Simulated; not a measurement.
# Bi2O3 (P-3m1): notebook

The runs below take Bi2O3 through single point, equation of state, with PBEsol.

Everything below comes from runs of the program. Logs are shortened: lines on timing, memory, paths and dates and some standing lists are left out, and cuts for length are marked.

**1. The crystal as given**

Symmetry: P-3m1, No. 164, trigonal system. The conventional cell has a = 3.854 Å, b = 3.854 Å, c = 5.927 Å, α = 90.00°, β = 90.00°, γ = 120.00°. Bi (site symmetry 3m) has 4 O at 2.30 to 2.34 Å as nearest neighbours. O (site symmetry -3m) has 6 Bi at 2.65 Å as nearest neighbours. Around O (site symmetry 3m) lie 4 Bi at 2.30 to 2.34 Å.

Measurements of this composition are mostly on another form, of space group No. 14.

**2. Single point, PBEsol, 14.33 Å³/atom (volume scaled by 0.94)**

Contents of input.yaml:

```yaml
crystal:
  lattice:
    - [3.7748577642, 0.0, 0.0]
    - [-1.8874288821, 3.2691227195, 0.0]
    - [0.0, 0.0, 5.8062614238]
  atoms:
    - { symbol: Bi, position: [0.3333333333, 0.6666666667, 0.24351765] }
    - { symbol: Bi, position: [0.6666666667, 0.3333333333, 0.75648235] }
    - { symbol: O, position: [0.0, 0.0, 0.0] }
    - { symbol: O, position: [0.3333333333, 0.6666666667, 0.63151871] }
    - { symbol: O, position: [0.6666666667, 0.3333333333, 0.36848129] }
kpoints:
  mp_grid: { grid: [8, 8, 5] }
scf:
  occupations: { method: fermi_dirac, width: 0.05 }
hamiltonian:
  xc: pbesol
  pseudopotentials: { kind: all_electron, lapw: { basis_error: 0.002 } }
output:
  forces: true
  stress: true
  eigenvalues: true
```

Potentials or basis: all-electron LAPW, scalar-relativistic.

Started as:

```
> dft run input.yaml --threads 4 --pin off --max-ram 12288MiB --backend cpu --events-out ev --progress --plain --runs-dir out
```

What it wrote:

```text
Warning: RAYON_NUM_THREADS=4 ignored (pool sized by the plan → 4); use --threads N
LAPW: plane waves up to 9.115 Å⁻¹, error target 2.0e-3 eV per atom; small_component_spin mean_spin; O in spheres of 0.987 Å, 8 of its electrons in bands, Dirac shells []; Bi in spheres of 1.265 Å, 47 of its electrons in bands, Dirac shells [] (how accurate: hamiltonian.pseudopotentials.lapw.basis_error, Limitations)
Engine: dft, aarch64-unknown-linux-gnu
Pseudopotentials: kind: all_electron
Pseudopotential: Bi, LAPW, valence charge 47, lapw/all_electron/scalar/gaussian/Bi, Koelling and Harmon's equation, gaussian nucleus
Pseudopotential: O, LAPW, valence charge 8, lapw/all_electron/scalar/gaussian/O, Koelling and Harmon's equation, gaussian nucleus
Functional definition: PBEsol
  exchange = pbesol_x
  correlation = pbesol_c
Crystal: 5 atoms, lattice volume = 71.652 Å³
Basis set: ecut = 316.5600306563984 eV, 929 PW (Γ), exchange–correlation at level 2
Bands: 71, of which v1, the nominal top of the filled ones, is band 59 counted from 1 (58 counted from 0)
Symmetry: 12 space group operations
Space group: P-3m1 (ITA 164), of the structure as read, at distance tolerance 4.2e-5 Å
k-points: 40 of 320
Non-local potential: Bi, projectors of the file, none
Non-local potential: O, projectors of the file, none
Initial density: superposition of atomic densities (chi_scale 0.1, normalization cell, long waves kept (reshape's long-wave potential 0.16 eV rms))
Initial wavefunctions: plane waves of lowest kinetic energy (no species holds an atomic orbital)
Functional: x = pbesol(κ = 0.804, μ = 0.12345679012345678), c = pbesol(β = 0.046)
iter 1 solved again at ethr=9.44e-3 eV; its pass at ethr=1.00e-1 eV (dr2=1.11e1 eV) is discarded
SCF iter   1: F=—  HF=-1177232.020889 eV  |F-HF|=—  |Δ(HF+E_count)|=         —  Δρ=1.07e-1  dr2=1.11e1  ethr=9.44e-3  ⟨swp⟩=2.0  Hψ=16769  notcnv=0
preconditioner: auto → Resta (q_TF=auto, 2.965 Å⁻¹)  ε∞=2.8  [insulator: Δε(μ)=3.186 eV  Ē_g=22.384 eV  σ=0.050 eV  W_gap=1.00  n_scr=34 (ndim 8)  ℏωp=30.4 eV  f_vac=0.063  D(μ)=0.00/eV (n_scr^D=0)  ε∞_Penn≈2.8]
iter 2 solved again at ethr=1.77e-4 eV; its pass at ethr=9.44e-3 eV (dr2=2.09e-1 eV) is discarded
SCF iter   2: F=—  HF=-1177227.384152 eV  |F-HF|=—  |Δ(HF+E_count)|=    4.64e0  Δρ=2.37e-2  dr2=2.09e-1  ethr=1.77e-4  ⟨swp⟩=2.0  Hψ=13982  notcnv=0
SCF iter   3: F=—  HF=-1177226.603766 eV  |F-HF|=—  |Δ(HF+E_count)|=   7.80e-1  Δρ=2.48e-2  dr2=7.08e-1  ethr=1.77e-4  ⟨swp⟩=3.0  Hψ=9053  notcnv=0
SCF iter   4: F=—  HF=-1177226.715725 eV  |F-HF|=—  |Δ(HF+E_count)|=         —  Δρ=2.29e-2  dr2=7.73e-1  ethr=1.77e-4  ⟨swp⟩=3.0  Hψ=8915  notcnv=0
the basis was enlarged: its passes take 277.1 KiB over the memory plan, 4 of 4 planned eigensolver slots
SCF iter   5: F=—  HF=-1177226.479644 eV  |F-HF|=—  |Δ(HF+E_count)|=   2.36e-1  Δρ=6.46e-3  dr2=3.67e-2  ethr=1.77e-4  ⟨swp⟩=2.9  Hψ=8244  notcnv=0
SCF iter   6: F=—  HF=-1177226.462646 eV  |F-HF|=—  |Δ(HF+E_count)|=   1.70e-2  Δρ=1.63e-3  dr2=1.83e-3  ethr=3.11e-5  ⟨swp⟩=2.0  Hψ=8171  notcnv=0
SCF iter   7: F=—  HF=-1177226.461735 eV  |F-HF|=—  |Δ(HF+E_count)|=   9.12e-4  Δρ=6.05e-4  dr2=4.48e-4  ethr=1.55e-6  ⟨swp⟩=3.0  Hψ=8368  notcnv=0
SCF iter   8: F=—  HF=-1177226.461709 eV  |F-HF|=—  |Δ(HF+E_count)|=   2.59e-5  Δρ=1.94e-4  dr2=4.83e-5  ethr=3.80e-7  ⟨swp⟩=2.1  Hψ=8165  notcnv=0
SCF iter   9: F=—  HF=-1177226.461742 eV  |F-HF|=—  |Δ(HF+E_count)|=   3.35e-5  Δρ=1.41e-4  dr2=2.06e-5  ethr=4.09e-8  ⟨swp⟩=3.0  Hψ=8617  notcnv=0
SCF iter  10: F=—  HF=-1177226.461737 eV  |F-HF|=—  |Δ(HF+E_count)|=   5.57e-6  Δρ=3.91e-5  dr2=1.64e-6  ethr=1.75e-8  ⟨swp⟩=2.1  Hψ=8164  notcnv=0
SCF iter  11: F=-1177226.461736 eV  HF=-1177226.461736 eV  |F-HF|=3.91e-8  |Δ(HF+E_count)|=   7.64e-8  Δρ=8.10e-6  dr2=7.26e-8  ethr=1.39e-9  ⟨swp⟩=3.0  Hψ=8216  notcnv=0
SCF 1 converged in 11 iterations: F = -1177226.461736 eV  dr2 = 7.26e-8
SCF converged after 11 iterations
Free energy (F): -1177226.461736 eV
Harris-Foulkes:  -1177226.461736 eV  (|F-HF|=3.91e-8)
Internal energy: -1177226.461736 eV  (E = F + TS)
E sigma→0 (E₀):  -1177226.461736 eV
Entropy (-TS):   -0.000000 eV (-0.000 meV/atom)
Fermi energy:    16.672214 eV
--- Per-component energies (eV) ---
  E_band       = -16127.894124
  E_kinetic    = 1361701.765986
  E_xc         = -21979.654306
  E_electrostatic = -2516948.573416  (all electrons and nuclei)
  E_smearing   = -0.000000  (= −TS)
  E_closure    = 0.000000  (closes the sum)
  E_atoms      = -1177196.421949  (free atoms, spherical and without spin; not in F)
  Σ components = -1177226.461736   (vs F -1177226.461736, Δ=0.00e0)
  Basis errors (estimates in eV, not in F): energy 8.6e-4 per atom: plane waves 7.9e-4 (4.5e-4 summed), levels above the bands 2.6e-116, relativity 9.3e-8, radial functions 7.0e-5, core shells 5.7e-8; eigenvalues (radial functions only) 5.8e-5; not estimated: angular momenta, meshes, grids; target (lapw.basis_error) 2.0e-3; muffin-tin radii O 0.987 Å, Bi 1.265 Å
--- Forces (eV/Å), atoms counted from 1 ---
  atom   1  Bi    -0.00000000     0.00000000    -0.63245573
  atom   2  Bi     0.00000000    -0.00000000     0.63245573
  atom   3  O      0.00000000     0.00000000     0.00000000
  atom   4  O     -0.00000000    -0.00000000     0.02174369
  atom   5  O      0.00000000     0.00000000    -0.02174369
  max |Σ_I F_I| component: 9.25e-18 eV/Å
--- Stress (GPa, compression-positive) ---
        9.620594       0.000000       0.000000
        0.000000       9.620594       0.000000
        0.000000       0.000000       8.918028
  P = ⅓ Tr σ = 9.3864 GPa (93.864 kbar)
--- Band table (eV; the first three rows and the last of 40) ---
  k-point 0: bands = ["-487.7556", "-487.7556", "-487.1658", "-408.5525", "-408.5525", "-408.5525", "-408.5525", "-408.5399", "-408.5399", "-408.5399", "-408.5399", "-408.5349", "-408.5349", "-136.8378", "-136.8378", "-131.9721", "-131.9721", "-131.9711", "-131.9711", "-131.9636", "-131.9636", "-131.9636", "-131.9636", "-131.9565", "-131.9565", "-131.9565", "-131.9565", "-131.9532", "-131.9532", "-75.0676", "-75.0676", "-75.0674", "-75.0674", "-75.0543", "-75.0534", "-6.7760", "-6.5807", "-6.5642", "-6.5642", "-6.5556", "-6.5556", "-6.5359", "-6.5359", "-6.4476", "-6.4476", "-3.9075", "-1.4495", "-1.0267", "5.8966", "8.1152", "11.0016", "11.5553", "11.5553", "13.0011", "13.0011", "13.5121", "13.5121", "13.6330", "15.6165", "18.2093", "20.3181", "20.3181", "20.7172", "20.7172", "21.7793", "25.1850", "26.7428", "26.7428", "26.8326", "29.4035", "29.5027"]
  k-point 1: bands = ["-487.7556", "-487.7556", "-487.1658", "-408.5525", "-408.5525", "-408.5525", "-408.5525", "-408.5399", "-408.5399", "-408.5399", "-408.5399", "-408.5349", "-408.5349", "-136.8378", "-136.8378", "-131.9721", "-131.9721", "-131.9711", "-131.9711", "-131.9636", "-131.9636", "-131.9636", "-131.9636", "-131.9565", "-131.9565", "-131.9565", "-131.9565", "-131.9532", "-131.9532", "-75.0675", "-75.0675", "-75.0674", "-75.0674", "-75.0543", "-75.0535", "-6.7684", "-6.5830", "-6.5752", "-6.5752", "-6.5582", "-6.5582", "-6.5181", "-6.5181", "-6.4517", "-6.4517", "-3.8535", "-1.7209", "-0.8554", "6.0161", "8.0638", "11.0688", "11.5728", "11.5728", "12.9841", "12.9841", "13.5310", "13.5310", "13.7905", "15.5773", "17.8442", "19.6259", "19.6259", "21.2997", "21.5061", "21.5061", "25.6135", "26.8042", "26.8042", "27.1422", "28.5398", "30.5316"]
  k-point 2: bands = ["-487.7556", "-487.7556", "-487.1658", "-408.5525", "-408.5525", "-408.5525", "-408.5525", "-408.5399", "-408.5399", "-408.5399", "-408.5399", "-408.5349", "-408.5349", "-136.8378", "-136.8378", "-131.9721", "-131.9721", "-131.9711", "-131.9711", "-131.9636", "-131.9636", "-131.9636", "-131.9636", "-131.9565", "-131.9565", "-131.9565", "-131.9565", "-131.9532", "-131.9532", "-75.0675", "-75.0675", "-75.0674", "-75.0674", "-75.0541", "-75.0537", "-6.7551", "-6.5876", "-6.5821", "-6.5821", "-6.5665", "-6.5665", "-6.4893", "-6.4893", "-6.4653", "-6.4653", "-3.7508", "-2.0387", "-0.7138", "6.2258", "7.9531", "11.2225", "11.6020", "11.6020", "12.9552", "12.9552", "13.5632", "13.5632", "14.1545", "15.2796", "17.3739", "19.1226", "19.1226", "20.8023", "22.1809", "22.1809", "25.7503", "26.9090", "26.9090", "27.5740", "28.0203", "30.2412"]
  k-point 39: bands = ["-487.7556", "-487.7556", "-487.1658", "-408.5525", "-408.5525", "-408.5525", "-408.5525", "-408.5399", "-408.5399", "-408.5399", "-408.5399", "-408.5349", "-408.5349", "-136.8378", "-136.8378", "-131.9721", "-131.9721", "-131.9711", "-131.9711", "-131.9636", "-131.9636", "-131.9636", "-131.9636", "-131.9565", "-131.9565", "-131.9565", "-131.9565", "-131.9532", "-131.9532", "-75.0678", "-75.0677", "-75.0677", "-75.0676", "-75.0539", "-75.0538", "-6.7998", "-6.7746", "-6.5782", "-6.5590", "-6.5407", "-6.5121", "-6.5041", "-6.4907", "-6.4650", "-6.4591", "-2.0879", "-1.7499", "-0.6206", "4.9498", "5.4942", "9.3100", "11.2644", "11.5872", "12.1182", "12.5330", "12.9453", "13.9485", "14.9527", "15.4648", "19.0969", "20.1550", "20.3516", "21.2113", "21.8007", "22.0474", "24.9617", "26.6689", "27.4945", "27.8495", "30.5025", "30.8111"]
```

It took 17 s on 4 threads of Arm Neoverse V1, shared host; peak memory 0.66 GiB.

Results:

| Property | Result |
| --- | --- |
| Free energy | -1177226.4617 eV |
| Pressure | 9.4 GPa |
| Largest force | 0.632 eV/Å |
| Band gap on the k mesh | 1.26 eV, indirect (least direct gap 1.71 eV) |

Caveat: spin-orbit coupling is left out, which as a rule narrows the gap of such compounds by several tenths of an eV; an odd mesh through Γ misses points on the zone boundary, where band edges often lie.

**3. Single point, PBEsol, 14.64 Å³/atom (volume scaled by 0.96)**

input.yaml, as its differences from that of step 2:

```diff
@@ -2,5 +2,5 @@
   lattice:
-    - [3.7748577642, 0.0, 0.0]
-    - [-1.8874288821, 3.2691227195, 0.0]
-    - [0.0, 0.0, 5.8062614238]
+    - [3.8014421455, 0.0, 0.0]
+    - [-1.9007210727, 3.292145469, 0.0]
+    - [0.0, 0.0, 5.8471519359]
   atoms:
```

Potentials or basis: all-electron LAPW, scalar-relativistic.

Started as:

```
> dft run input.yaml --threads 4 --pin off --max-ram 12288MiB --backend cpu --events-out ev --progress --plain --runs-dir out
```

Run time: 17 s. Hardware: 4 threads of Arm Neoverse V1, shared host; peak memory 0.66 GiB.

It converged, with:

```yaml
Free_energy: -1177226.5331 eV
Pressure: 5.7 GPa
Largest_force: 0.431 eV/Å
Band_gap_on_the_k_mesh: 1.25 eV, indirect (least direct gap 1.70 eV)
```

Caveat: spin-orbit coupling is left out, which as a rule narrows the gap of such compounds by several tenths of an eV; an odd mesh through Γ misses points on the zone boundary, where band edges often lie.

**4. Single point, PBEsol, 14.94 Å³/atom (volume scaled by 0.98)**

input.yaml, as its differences from that of step 3:

```diff
@@ -2,5 +2,5 @@
   lattice:
-    - [3.8014421455, 0.0, 0.0]
-    - [-1.9007210727, 3.292145469, 0.0]
-    - [0.0, 0.0, 5.8471519359]
+    - [3.8276598163, 0.0, 0.0]
+    - [-1.9138299082, 3.314850638, 0.0]
+    - [0.0, 0.0, 5.887478396]
   atoms:
```

Started as:

```
> dft run input.yaml --threads 4 --pin off --max-ram 12288MiB --backend cpu --events-out ev --progress --plain --runs-dir out
```

Wall time 17 s (4 threads of Arm Neoverse V1, shared host); peak memory 0.67 GiB.

It converged, with:

* Free energy: -1177226.5712 eV
* Pressure: 2.4 GPa
* Largest force: 0.245 eV/Å
* Band gap on the k mesh: 1.25 eV, indirect (least direct gap 1.69 eV)

Caveat: spin-orbit coupling is left out, which as a rule narrows the gap of such compounds by several tenths of an eV; an odd mesh through Γ misses points on the zone boundary, where band edges often lie.

**5. Single point, PBEsol, 15.25 Å³/atom**

input.yaml, as its differences from that of step 4:

```diff
@@ -2,5 +2,5 @@
   lattice:
-    - [3.8276598163, 0.0, 0.0]
-    - [-1.9138299082, 3.314850638, 0.0]
-    - [0.0, 0.0, 5.887478396]
+    - [3.8535231672, 0.0, 0.0]
+    - [-1.9267615836, 3.3372489569, 0.0]
+    - [0.0, 0.0, 5.9272598622]
   atoms:
```

Started as:

```
> dft run input.yaml --threads 4 --pin off --max-ram 12288MiB --backend cpu --events-out ev --progress --plain --runs-dir out
```

Run time: 17 s. Hardware: 4 threads of Arm Neoverse V1, shared host; peak memory 0.66 GiB.

The run converged. Its results:

```
Free energy            : -1177226.5796 eV
Pressure               : -0.6 GPa
Largest force          : 0.073 eV/Å
Band gap on the k mesh : 1.24 eV, indirect (least direct gap 1.68 eV)
```

Caveat: spin-orbit coupling is left out, which as a rule narrows the gap of such compounds by several tenths of an eV; an odd mesh through Γ misses points on the zone boundary, where band edges often lie.

**6. Single point, PBEsol, 15.55 Å³/atom (volume scaled by 1.02)**

input.yaml, as its differences from that of step 5:

```diff
@@ -2,5 +2,5 @@
   lattice:
-    - [3.8535231672, 0.0, 0.0]
-    - [-1.9267615836, 3.3372489569, 0.0]
-    - [0.0, 0.0, 5.9272598622]
+    - [3.8790439319, 0.0, 0.0]
+    - [-1.939521966, 3.3593505875, 0.0]
+    - [0.0, 0.0, 5.9665143828]
   atoms:
```

Potentials or basis: all-electron LAPW, scalar-relativistic.

Started as:

```
> dft run input.yaml --threads 4 --pin off --max-ram 12288MiB --backend cpu --events-out ev --progress --plain --runs-dir out
```

Wall time 17 s (4 threads of Arm Neoverse V1, shared host); peak memory 0.66 GiB.

The run converged. Its results:

```
Free energy            : -1177226.5612 eV
Pressure               : -3.2 GPa
Largest force          : 0.087 eV/Å
Band gap on the k mesh : 1.23 eV, indirect (least direct gap 1.67 eV)
```

Caveat: spin-orbit coupling is left out, which as a rule narrows the gap of such compounds by several tenths of an eV; an odd mesh through Γ misses points on the zone boundary, where band edges often lie.

**7. Single point, PBEsol, 15.85 Å³/atom (volume scaled by 1.04)**

input.yaml, as its differences from that of step 6:

```diff
@@ -2,5 +2,5 @@
   lattice:
-    - [3.8790439319, 0.0, 0.0]
-    - [-1.939521966, 3.3593505875, 0.0]
-    - [0.0, 0.0, 5.9665143828]
+    - [3.9042332347, 0.0, 0.0]
+    - [-1.9521166173, 3.3811651636, 0.0]
+    - [0.0, 0.0, 6.0052590683]
   atoms:
```

Started as:

```
> dft run input.yaml --threads 4 --pin off --max-ram 12288MiB --backend cpu --events-out ev --progress --plain --runs-dir out
```

It took 17 s on 4 threads of Arm Neoverse V1, shared host; peak memory 0.67 GiB.

The run converged. Its results:

| Quantity | Value |
| --- | --- |
| Free energy | -1177226.5190 eV |
| Pressure | -5.6 GPa |
| Largest force | 0.235 eV/Å |
| Band gap on the k mesh | 1.22 eV, indirect (least direct gap 1.65 eV) |

Caveat: spin-orbit coupling is left out, which as a rule narrows the gap of such compounds by several tenths of an eV; an odd mesh through Γ misses points on the zone boundary, where band edges often lie.

**8. Single point, PBEsol, 16.16 Å³/atom (volume scaled by 1.06)**

input.yaml, as its differences from that of step 7:

```diff
@@ -2,5 +2,5 @@
   lattice:
-    - [3.9042332347, 0.0, 0.0]
-    - [-1.9521166173, 3.3811651636, 0.0]
-    - [0.0, 0.0, 6.0052590683]
+    - [3.9291016328, 0.0, 0.0]
+    - [-1.9645508164, 3.4027018281, 0.0]
+    - [0.0, 0.0, 6.0435101573]
   atoms:
```

Started as:

```
> dft run input.yaml --threads 4 --pin off --max-ram 12288MiB --backend cpu --events-out ev --progress --plain --runs-dir out
```

It took 16 s on 4 threads of Arm Neoverse V1, shared host; peak memory 0.65 GiB.

The run converged. Its results:

* Free energy: -1177226.4555 eV
* Pressure: -7.7 GPa
* Largest force: 0.372 eV/Å
* Band gap on the k mesh: 1.20 eV, indirect (least direct gap 1.64 eV)

Caveat: spin-orbit coupling is left out, which as a rule narrows the gap of such compounds by several tenths of an eV; an odd mesh through Γ misses points on the zone boundary, where band edges often lie.

**9. Equation of state, PBEsol**

Potentials or basis: all-electron LAPW, scalar-relativistic.

This step only gathers the single runs of the series.

Results:

| Quantity | Value |
| --- | --- |
| Equilibrium volume | 15.18 Å³/atom |
| Bulk modulus at fixed shape and positions | 143 GPa |
| Pressure derivative of the bulk modulus | 4.5 |

Energy against volume, from the lowest point:
```csv
volume (Å³/atom),energy (meV/atom)
14.330,23.56
14.635,9.29
14.940,1.67
15.245,0.00
15.550,3.67
15.855,12.11
16.160,24.82
```

Caveat: the cell was scaled at fixed shape and fractional positions, which overstates the stiffness of a crystal with free parameters, most of all of layers and chains; spin-orbit coupling is left out, which moves the levels of the heavy elements.
